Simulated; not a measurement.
RbBiS$_{2}$: what symmetry allows forces and stress to be

```xyz
4
Lattice="2.1002 1.2126 8.2602 -2.1002 1.2126 8.2602 0.0000 -2.4252 8.2602" Properties=species:S:1:pos:R:3 pbc="T T T"
Rb    0.0000    0.0000   12.3903
Bi    0.0000    0.0000    0.0000
S     0.0000    0.0000   18.3367
S     0.0000    0.0000    6.4439
```

These are results of an electronic-structure code, DFT PBE, scalar-relativistic, plane waves, PAW, not measurements.

Plane waves to 420 eV, a k mesh through Γ of 9×9×9 on the computed 4-atom cell and Gaussian smearing (0.02 eV); no spin polarisation.

This distorted cell has space group R-3m, with 12 operations.

Task: Without a calculation: in which directions can each atom feel a force?

Result: A force must be left unchanged by every operation that keeps its atom in place, so it lies in the space that those operations leave fixed. Atoms that the group maps onto each other feel forces of one size.
```json
{"atom": "Rb1", "site symmetry": "-3m", "operations at the site": "12", "equivalent to atom": "1", "allowed force (Cartesian)": "none"}
{"atom": "Bi2", "site symmetry": "-3m", "operations at the site": "12", "equivalent to atom": "2", "allowed force (Cartesian)": "none"}
{"atom": "S3", "site symmetry": "3m", "operations at the site": "6", "equivalent to atom": "3", "allowed force (Cartesian)": "along (0.00, 0.00, 1.00)"}
{"atom": "S4", "site symmetry": "3m", "operations at the site": "6", "equivalent to atom": "3", "allowed force (Cartesian)": "along (0.00, 0.00, 1.00)"}
```

That leaves 1 independent force component of 12. A relaxation in this cell that keeps the symmetry moves the atoms in these directions alone.

Task: And the stress tensor?

Result: It must be invariant under the point group, which leaves 2 independent components: yz, xz, xy vanish; xx = yy.

Task: Do the computed values obey this?

Result: Yes. Forces (eV/Å):
```
Rb1  0.000  0.000  0.000
Bi2  0.000  0.000  0.000
S3   0.000  0.000 -1.231
S4   0.000  0.000  1.231
```

Stress (GPa, compression positive, xx yy zz yz xz xy): -2.61 -2.61 -6.75 0.00 0.00 0.00. The program imposes the same operations on density, forces and stress, so this confirms the analysis and is no independent test of the calculation.

Spin–orbit coupling is left out, which can shift energies with elements as heavy as these.

Run time: the PBE single point behind this (4 atoms in its input) took 15 s of wall time on one thread (processor not recorded). The program was a development build.
